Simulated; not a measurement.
# CaCl2 (P4_2/mnm): single point with PBE

Aim: the single point of CaCl2 with PBE.

Program: an electronic-structure code. These are calculated values, not measurements. Logs are shortened: lines on timing, memory, paths and dates and some standing lists are left out, and cuts for length are marked.

## Step 1: The structure

The structure is tetragonal, space group P4_2/mnm (No. 136). Conventional cell: a = 6.405 Å, b = 6.405 Å, c = 4.184 Å, α = 90.00°, β = 90.00°, γ = 90.00°. Ca (site symmetry mmm) has 6 Cl at 2.75 Å as nearest neighbours. Cl (site symmetry m2m) has 3 Ca at 2.75 Å as nearest neighbours.

The cell comes from a database or a generator and needn't be the stable form of this composition.

## Step 2: Single point, PBE

input.yaml

```yaml
crystal:
  lattice:
    - [6.40523845, 0.0, 0.0]
    - [0.0, 6.40523845, 0.0]
    - [0.0, 0.0, 4.18432545]
  atoms:
    - { symbol: Ca, position: [0.0, 0.0, 0.0] }
    - { symbol: Ca, position: [0.5, 0.5, 0.5] }
    - { symbol: Cl, position: [0.19679613, 0.80320387, 0.5] }
    - { symbol: Cl, position: [0.30320387, 0.30320387, 0.0] }
    - { symbol: Cl, position: [0.80320387, 0.19679613, 0.5] }
    - { symbol: Cl, position: [0.69679613, 0.69679613, 0.0] }
kpoints:
  mp_grid: { grid: [2, 2, 4] }
scf:
  occupations: { method: fermi_dirac, width: 0.03 }
hamiltonian:
  xc: pbe
  pseudopotentials: { kind: all_electron, lapw: { basis_error: 0.002 } }
output:
  forces: true
  stress: true
  eigenvalues: true
```

Potentials or basis: all-electron LAPW, scalar-relativistic.

The run is started by

```bash
> dft run input.yaml --threads 4 --pin off --max-ram 12288MiB --backend cpu --events-out ev --progress --plain --runs-dir out
```

Log:

```text
Warning: RAYON_NUM_THREADS=4 ignored (pool sized by the plan → 4); use --threads N
LAPW: plane waves up to 6.724 Å⁻¹, error target 2.0e-3 eV per atom; small_component_spin mean_spin; Cl in spheres of 1.333 Å, 15 of its electrons in bands, Dirac shells []; Ca in spheres of 1.414 Å, 10 of its electrons in bands, Dirac shells [] (how accurate: hamiltonian.pseudopotentials.lapw.basis_error, Limitations)
Engine: dft, x86_64-unknown-linux-gnu
Pseudopotentials: kind: all_electron
Pseudopotential: Ca, LAPW, valence charge 10, lapw/all_electron/scalar/gaussian/Ca, Koelling and Harmon's equation, gaussian nucleus
Pseudopotential: Cl, LAPW, valence charge 15, lapw/all_electron/scalar/gaussian/Cl, Koelling and Harmon's equation, gaussian nucleus
Functional definition: PBE
  parameter kappa = 0.804
  parameter beta = 0.06672455060314922
  exchange = pbe_x(kappa = kappa, mu = beta*pi^2/3)
  correlation = pbe_c(beta = beta)
Crystal: 6 atoms, lattice volume = 171.671 Å³
Basis set: ecut = 172.27600518594153 eV, 881 PW (Γ), exchange–correlation at level 2
Bands: 48, of which v1, the nominal top of the filled ones, is band 40 counted from 1 (39 counted from 0)
Symmetry: 16 space group operations
Space group: P42/mnm (ITA 136), of the structure as read, at distance tolerance 5.6e-5 Å
k-points: 9 of 16
Non-local potential: Ca, projectors of the file, none
Non-local potential: Cl, projectors of the file, none
Initial density: superposition of atomic densities (chi_scale 0.1, normalization cell, long waves kept (reshape's long-wave potential 0.00 eV rms))
Initial wavefunctions: plane waves of lowest kinetic energy (no species holds an atomic orbital)
Functional: x = pbe(κ = 0.804, μ = 0.2195149727645171), c = pbe(β = 0.06672455060314922)
iter 1 solved again at ethr=1.66e-3 eV; its pass at ethr=1.00e-1 eV (dr2=1.33e0 eV) is discarded
SCF iter   1: F=—  HF=-87275.923944 eV  |F-HF|=—  |Δ(HF+E_count)|=         —  Δρ=2.10e-2  dr2=1.33e0  ethr=1.66e-3  ⟨swp⟩=2.0  Hψ=2874  notcnv=0
preconditioner: auto → Resta (q_TF=auto, 2.402 Å⁻¹)  ε∞=2.5  [insulator: Δε(μ)=5.787 eV  Ē_g=15.147 eV  σ=0.030 eV  W_gap=1.00  n_scr=38 (ndim 8)  ℏωp=18.8 eV  f_vac=0.093  D(μ)=0.00/eV (n_scr^D=0)  ε∞_Penn≈2.5]
SCF iter   2: F=—  HF=-87275.443303 eV  |F-HF|=—  |Δ(HF+E_count)|=   4.81e-1  Δρ=9.46e-3  dr2=2.72e-1  ethr=1.66e-3  ⟨swp⟩=2.0  Hψ=1404  notcnv=0
SCF iter   3: F=—  HF=-87275.502998 eV  |F-HF|=—  |Δ(HF+E_count)|=   5.97e-2  Δρ=4.90e-3  dr2=7.81e-2  ethr=3.40e-4  ⟨swp⟩=2.0  Hψ=1404  notcnv=0
iter 4 solved again at ethr=1.20e-6 eV; its pass at ethr=9.77e-5 eV (dr2=9.61e-4 eV) is discarded
SCF iter   4: F=—  HF=-87275.543941 eV  |F-HF|=—  |Δ(HF+E_count)|=   4.09e-2  Δρ=6.09e-4  dr2=9.60e-4  ethr=1.20e-6  ⟨swp⟩=2.0  Hψ=2306  notcnv=0
SCF iter   5: F=—  HF=-87275.546109 eV  |F-HF|=—  |Δ(HF+E_count)|=   2.17e-3  Δρ=1.93e-4  dr2=7.45e-5  ethr=1.20e-6  ⟨swp⟩=3.0  Hψ=1494  notcnv=0
SCF iter   6: F=—  HF=-87275.546320 eV  |F-HF|=—  |Δ(HF+E_count)|=   2.11e-4  Δρ=6.29e-5  dr2=1.19e-5  ethr=9.32e-8  ⟨swp⟩=3.0  Hψ=1435  notcnv=0
SCF iter   7: F=—  HF=-87275.546388 eV  |F-HF|=—  |Δ(HF+E_count)|=   6.77e-5  Δρ=1.22e-5  dr2=4.72e-7  ethr=1.48e-8  ⟨swp⟩=3.0  Hψ=1460  notcnv=0
SCF iter   8: F=-87275.546389 eV  HF=-87275.546389 eV  |F-HF|=9.98e-9  |Δ(HF+E_count)|=   6.62e-7  Δρ=1.61e-6  dr2=6.41e-9  ethr=5.90e-10  ⟨swp⟩=3.0  Hψ=1471  notcnv=0
SCF 1 converged in 8 iterations: F = -87275.546389 eV  dr2 = 6.41e-9
SCF converged after 8 iterations
Free energy (F): -87275.546389 eV
Harris-Foulkes:  -87275.546389 eV  (|F-HF|=9.98e-9)
Internal energy: -87275.546389 eV  (E = F + TS)
E sigma→0 (E₀):  -87275.546389 eV
Fermi energy:    4.763486 eV
--- Per-component energies (eV) ---
  E_band       = -6686.808653
  E_kinetic    = 87824.925442
  E_xc         = -5041.839016
  E_electrostatic = -170058.632815  (all electrons and nuclei)
  E_smearing   = -0.000000  (= −TS)
  E_closure    = 0.000000  (closes the sum)
  E_atoms      = -87250.027365  (free atoms, spherical and without spin; not in F)
  Σ components = -87275.546389   (vs F -87275.546389, Δ=0.00e0)
  Basis errors (estimates in eV, not in F): energy 9.2e-4 per atom: plane waves 8.3e-4 (5.0e-4 summed), levels above the bands 1.5e-70, relativity 1.6e-7, radial functions 9.0e-5, core shells 1.8e-6; eigenvalues (radial functions only) 5.7e-6; not estimated: angular momenta, meshes, grids; target (lapw.basis_error) 2.0e-3; muffin-tin radii Cl 1.333 Å, Ca 1.414 Å
--- Forces (eV/Å), atoms counted from 1 ---
  atom   1  Ca    -0.00000000     0.00000000    -0.00000000
  atom   2  Ca    -0.00000000     0.00000000    -0.00000000
  atom   3  Cl    -0.00771333     0.00771333    -0.00000000
  atom   4  Cl     0.00771333     0.00771333     0.00000000
  atom   5  Cl     0.00771333    -0.00771333     0.00000000
  atom   6  Cl    -0.00771333    -0.00771333    -0.00000000
  max |Σ_I F_I| component: 3.98e-31 eV/Å
--- Stress (GPa, compression-positive) ---
        0.644949       0.000000      -0.000000
        0.000000       0.644949       0.000000
       -0.000000       0.000000       0.531307
  P = ⅓ Tr σ = 0.6071 GPa (6.071 kbar)
--- Band table (eV; the first three rows and the last of 9) ---
  k-point 0: bands = ["-241.6728", "-241.6728", "-241.6728", "-241.6728", "-180.6012", "-180.6012", "-180.6012", "-180.6012", "-180.5879", "-180.5879", "-180.5879", "-180.5879", "-180.5523", "-180.5523", "-180.5523", "-180.5523", "-36.4108", "-36.4097", "-17.4724", "-17.4724", "-17.4255", "-17.4255", "-17.4072", "-17.4017", "-11.0313", "-10.6545", "-10.5392", "-10.5392", "-0.6765", "0.2478", "0.3805", "0.7713", "0.7713", "0.8484", "0.8484", "0.8872", "1.5928", "1.8399", "1.8399", "2.0948", "7.4322", "7.6026", "7.9793", "8.3665", "8.3665", "8.3721", "8.9410", "9.4047"]
  k-point 1: bands = ["-241.6728", "-241.6728", "-241.6728", "-241.6728", "-180.6012", "-180.6012", "-180.6012", "-180.6012", "-180.5879", "-180.5879", "-180.5879", "-180.5879", "-180.5523", "-180.5523", "-180.5523", "-180.5523", "-36.4094", "-36.4086", "-17.4566", "-17.4566", "-17.4501", "-17.4468", "-17.4248", "-17.4248", "-10.8871", "-10.6157", "-10.5719", "-10.5719", "-0.4014", "0.3045", "0.5079", "0.5729", "0.5729", "0.6396", "0.9325", "1.0619", "1.0619", "1.6231", "1.6231", "1.8762", "8.0094", "8.2395", "8.2574", "8.2574", "8.3524", "8.7096", "9.0357", "9.3217"]
  k-point 2: bands = ["-241.6728", "-241.6728", "-241.6728", "-241.6728", "-180.6012", "-180.6012", "-180.6012", "-180.6012", "-180.5879", "-180.5879", "-180.5879", "-180.5879", "-180.5523", "-180.5523", "-180.5523", "-180.5523", "-36.4077", "-36.4077", "-17.4915", "-17.4915", "-17.4379", "-17.4379", "-17.4268", "-17.4268", "-10.6594", "-10.6594", "-10.6049", "-10.6049", "0.1197", "0.1197", "0.2881", "0.2881", "0.6277", "0.6277", "0.9732", "0.9732", "1.2735", "1.2735", "1.4451", "1.4451", "8.4034", "8.4034", "8.4344", "8.4344", "8.7095", "8.7095", "9.3710", "9.3710"]
  k-point 8: bands = ["-241.6728", "-241.6728", "-241.6728", "-241.6728", "-180.6012", "-180.6012", "-180.6012", "-180.6012", "-180.5879", "-180.5879", "-180.5879", "-180.5879", "-180.5523", "-180.5523", "-180.5523", "-180.5523", "-36.4077", "-36.4077", "-17.4914", "-17.4914", "-17.4382", "-17.4382", "-17.4269", "-17.4269", "-10.6410", "-10.6410", "-10.6210", "-10.6210", "-0.2924", "-0.2924", "0.1753", "0.1753", "0.7910", "0.7910", "0.9935", "0.9935", "1.5983", "1.5983", "1.7420", "1.7420", "8.2577", "8.2577", "8.2792", "8.2792", "8.9411", "8.9411", "9.4499", "9.4499"]
```

Run time: 3.3 s. Hardware: 4 threads of Intel Xeon Platinum 8259CL at 2.50GHz (Skylake/Cascade Lake), shared host; peak memory 0.41 GiB.

Results:

| Item | Value |
| --- | --- |
| Free energy | -87275.5464 eV |
| Pressure | 0.6 GPa |
| Largest force | 0.011 eV/Å |
| Band gap on the k mesh | 5.34 eV, direct |

Forces on the atoms (eV/Å):
```
Ca   0.000  0.000  0.000
Ca   0.000  0.000  0.000
Cl  -0.008  0.008  0.000
Cl   0.008  0.008  0.000
Cl   0.008 -0.008  0.000
Cl  -0.008 -0.008  0.000
```

Caveat: the k mesh is coarse (spacing up to 0.49 Å⁻¹), so the values aren't converged.
